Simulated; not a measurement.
Run this with the DFT code, driven from Python and show what comes out.

The script, `ase_relax_yzn.py`:
```python
"""Relax YZn with an ASE optimiser on forces."""

import warnings

import dft
from ase import Atoms
from ase.calculators.calculator import Calculator, all_changes
from ase.optimize import BFGS
import numpy as np


class Dft(Calculator):
    implemented_properties = ["energy", "free_energy", "forces"]

    def calculate(self, atoms=None, properties=("energy",), system_changes=all_changes):
        super().calculate(atoms, properties, system_changes)
        bare = self.atoms.copy()
        bare.set_constraint()
        bare.set_momenta(None)
        job = (
            dft.Crystal.from_ase(bare).calculation()
            .functional(exchange="pbesol", correlation="lyp")
            .kpoints(3, 3, 3)
            .occupations("cold", width=0.01)
            .scf(max_iterations=150)
            .forces()
        )
        report = job.run().report
        self.results["free_energy"] = report["lagrangian_ev"]
        self.results["energy"] = report.get("lagrangian_sigma0_ev", report["lagrangian_ev"])
        self.results["forces"] = np.array(report["forces_ev_ang"])

warnings.simplefilter("ignore")
atoms = Atoms(
    ["Y", "Zn"],
    cell=[(0.0, 2.962987, 2.962987), (2.962987, 0.0, 2.962987), (2.962987, 2.962987, 0.0)],
    scaled_positions=[
        (0.0, 0.0, 0.0),
        (0.5, 0.5, 0.5),
    ],
    pbc=True,
)
atoms.rattle(0.07, seed=3)
atoms.calc = Dft()
before = atoms.get_potential_energy(), atoms.get_volume()
optimiser = BFGS(atoms, logfile=None)


def tell():
    fmax = np.linalg.norm(atoms.get_forces(), axis=1).max()
    print(f"step {optimiser.nsteps:2d}  E = {atoms.get_potential_energy():.5f} eV  fmax = {fmax:.4f}  V = {atoms.get_volume():.3f} A^3")


optimiser.attach(tell)
met = optimiser.run(fmax=0.03, steps=20)
print("threshold met:", bool(met), " energy gained:", round(before[0] - atoms.get_potential_energy(), 5), "eV")
print("cell lengths and angles:", np.round(atoms.cell.cellpar(), 3))
print(np.round(atoms.get_scaled_positions(), 4))
```

```console
$ python ase_relax_yzn.py
step  0  E = -7062.48135 eV  fmax = 0.8626  V = 52.026 A^3
step  1  E = -7062.50120 eV  fmax = 0.7495  V = 52.026 A^3
step  2  E = -7062.57407 eV  fmax = 0.1984  V = 52.026 A^3
step  3  E = -7062.58124 eV  fmax = 0.0456  V = 52.026 A^3
step  4  E = -7062.58160 eV  fmax = 0.0095  V = 52.026 A^3
threshold met: True  energy gained: 0.10025 eV
cell lengths and angles: [ 4.19  4.19  4.19 60.   60.   60.  ]
[[3.000e-04 9.968e-01 2.000e-03]
 [4.994e-01 4.973e-01 5.021e-01]]
```

What to keep in mind:
- These settings explore the input space; cutoff and mesh may be short of convergence.
- For a metal this mesh is far too coarse, so the numbers only illustrate the procedure.
- This cell is a computed structure, which may not be the phase found in nature.
- It ran for 7.6 s on 1 thread of Arm Neoverse V1 (shared host), peak memory 0.44 GiB.
